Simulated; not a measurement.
**GaN: from supercell energies to defect levels (Be on the Ga site)**

Computed with DFT r2SCAN, scalar-relativistic, plane waves, PAW. Run with 500 eV cutoff, 2×2×2 k-mesh, shifted by half a step, Gaussian smearing of 0.01 eV, collinear spin in charge 0 alone.

Host crystal, relaxed:

```
CELL_PARAMETERS angstrom
3.18310 0.00000 0.00000
-1.59155 2.75664 0.00000
0.00000 0.00000 5.18358
ATOMIC_POSITIONS crystal
Ga 0.66667 0.33333 0.49911
Ga 0.33333 0.66667 0.99911
N 0.66667 0.33333 0.87589
N 0.33333 0.66667 0.37589
```

The Be on the Ga site was set at (0.667, 0.333, 0.499) of the host cell, in a supercell of 36 sites (409 Å³), relaxed at fixed cell in each charge q, from a start with the atoms near it displaced at random. The host's Kohn–Sham gap is 2.35 eV and its static dielectric constant 9.9 (mean). For each charge: the supercell's free energy over the neutral one with q electrons exchanged at the valence band top, F(q) − F(0) + qE_v; the image-charge term; and the term that aligns the potential far from the defect with the host's.

With moments and this functional the run may sit in a state above the lowest one.

```
 q F(q) − F(0) + qE_v (eV) image charge (eV) alignment (eV)
 0                    0.000              0.000           0.000
-1                   -0.510              0.279           0.347
```

Task: Add the terms and find the levels between neighbouring charges, ε(q/q′) = [A(q′) − A(q)]/(q − q′), with and without the two corrections.

Result: A(q): 0.000 eV for 0, 0.117 eV for -1.
```csv
level,corrected (eV over E_v),uncorrected (eV)
(0/-1),0.12,-0.51
```

As a check, a point charge in a simple cubic cell of this volume has q²αe²/(2εL) = 0.278 q² eV (e² = 14.40 eV Å, α = 2.837, L = 7.43 Å); the shape of the real cell and the anisotropy of ε can change it somewhat. The term grows as q², so it pushes donor levels down and acceptor levels up.

Task: Which of these charges is lowest with the Fermi level at the valence band top, at mid-gap and at the conduction band bottom?

Result: The line A(q) + qE_F that lies lowest gives the charge: 0 at E_F = 0.00 eV, -1 at E_F = 1.18 eV, -1 at E_F = 2.35 eV. In charge 0 the cell has partly filled levels, from a carrier spread over the host's bands, a defect level that the small cell broadens into a band, or a degenerate defect level, so the levels beside it are doubtful. Charges beyond those computed could lie lower near the band edges.

Task: The neutral defect forms at 1.32 eV with atoms taken from and returned to the elements. What are the formation energies at those three Fermi levels, and what share of sites would hold the defect at 1200 K with E_F at mid-gap, if the host still stood at that temperature?

Result: E_f = E_f(0) + A(q) + qE_F = 1.32, 0.26, -0.92 eV. With E_f this low the dilute formula fails: the defect would form in large numbers and pin the Fermi level, or these chemical potentials lie outside the host's range of stability. Both elements stand at their elemental potentials, a limit that the host or competing compounds often put out of reach. The small cell and the narrow Kohn–Sham gap leave errors of tenths of an eV or more.

Cost: 3 runs of about 53 core-minutes in all, on Intel Xeon Processor @ 2.50GHz (Skylake/Cascade Lake) (shared hosts).